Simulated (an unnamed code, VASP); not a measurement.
One calculation of MgSb, two programs

```
CELL_PARAMETERS angstrom
3.72085 0.00000 0.00000
-1.86043 3.22235 0.00000
0.00000 0.00000 4.36678
ATOMIC_POSITIONS crystal
Sb 0.66667 0.33333 0.50000
Mg 0.00000 0.00000 0.00000
```

Change from the starting cell: volume scaled by 1.02.

Alike in both runs: task single point; functional PBE; k mesh 8 × 8 × 6; occupations fermi-dirac, width 0.05 eV; no spin polarisation.

|  | VASP | unnamed code |
| --- | --- | --- |
| version | VASP 6.6.1 | unnamed code |
| potentials or method | VASP PAW PBE potentials, release 64 (Sb, Mg) | unnamed-code PAW |
| plane-wave cutoff (eV) | 520 | 420 |
| valence electrons in the cell | 7 | 25 |

```csv
,VASP,unnamed code,unnamed code less VASP
gap on the k mesh at the Fermi level (eV),none,none,-
pressure (GPa),-1.1,-1.1,+0.03
largest component of the traceless stress (GPa),0.27,0.28,+0.007
```

A gap of «none» marks a metal or a gap that the smearing closes. The two sets of potentials don't hold the same shells in valence.

The runs have no spin-orbit coupling, so splittings on Sb are missing.

Cost of the runs:

- unnamed code: 1.6 s of wall time on 2 threads of an Arm Neoverse V1, started by `dft run input.yaml --threads 2 --pin off --max-ram 5120MiB --backend cpu --events-out ev --progress --plain --runs-dir out`.

Each time is that of a single run on a host shared with other jobs, which can slow it. A time includes anything else that the run computed. The unnamed code was a development build. These times show the scale of the cost.
